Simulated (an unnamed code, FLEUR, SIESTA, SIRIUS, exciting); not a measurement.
LaP: programs and potentials compared

```
La P
1.0
     0.00000    3.01250    3.01250
     3.01250    0.00000    3.01250
     3.01250    3.01250    0.00000
La P
1 1
Direct
  0.00000 0.00000 0.00000
  0.50000 0.50000 0.50000
```

Alike in all runs: task equation of state; functional PBEsol; k mesh 8 × 8 × 8; occupations fermi-dirac, width 0.05 eV; no spin polarisation; no spin-orbit coupling.

```json
{"program and potentials": "SIRIUS, PseudoDojo 0.4.1 PBEsol standard (scalar relativistic)", "plane-wave cutoff (eV)": "1500", "notes": "-", "equilibrium volume (Å³/atom)": "26.68", "bulk modulus (GPa)": "76.9"}
{"program and potentials": "exciting, all-electron LAPW+lo, shipped species files, valence relativity iora*", "plane-wave cutoff (eV)": "-", "notes": "-", "equilibrium volume (Å³/atom)": "26.73", "bulk modulus (GPa)": "77.6"}
{"program and potentials": "unnamed code, all-electron LAPW, scalar-relativistic", "plane-wave cutoff (eV)": "-", "notes": "-", "equilibrium volume (Å³/atom)": "26.72", "bulk modulus (GPa)": "76.9"}
{"program and potentials": "FLEUR, all-electron, FLAPW", "plane-wave cutoff (eV)": "-", "notes": "-", "equilibrium volume (Å³/atom)": "26.73", "bulk modulus (GPa)": "76.9"}
{"program and potentials": "SIRIUS, all-electron FP-LAPW, apw+lo standard", "plane-wave cutoff (eV)": "-", "notes": "-", "equilibrium volume (Å³/atom)": "26.72", "bulk modulus (GPa)": "76.9"}
{"program and potentials": "SIESTA, files PseudoDojo sr-pbesol-0.4.1-standard, DZP (energy shift 0.003 Ry; two zetas on semicore shells)", "plane-wave cutoff (eV)": "-", "notes": "atomic basis", "equilibrium volume (Å³/atom)": "27.18", "bulk modulus (GPa)": "77.3"}
```

The equilibrium volume spans 26.68 (SIRIUS, PseudoDojo 0.4.1 PBEsol standard (scalar relativistic)) to 27.18 Å³/atom (SIESTA, files PseudoDojo sr-pbesol-0.4.1-standard, DZP (energy shift 0.003 Ry; two zetas on semicore shells)), with all-electron results at 26.72 to 26.73. The bulk modulus spans 76.9 (unnamed code, all-electron LAPW, scalar-relativistic) to 77.6 GPa (exciting, all-electron LAPW+lo, shipped species files, valence relativity iora*), with all-electron results at 76.9 to 77.6. Rows in atomic bases carry the error of their basis and grid, which can be large.

The functional is the same throughout but for its coding, so the spread measures potentials, basis and numerics; runs on potential files found faulty are left out.

Wall times with 2 atoms in the input, where recorded: PBEsol equation of state in the unnamed code, 19 s on 2 threads. The hosts were shared, so the times are rough. The unnamed code was a development build.
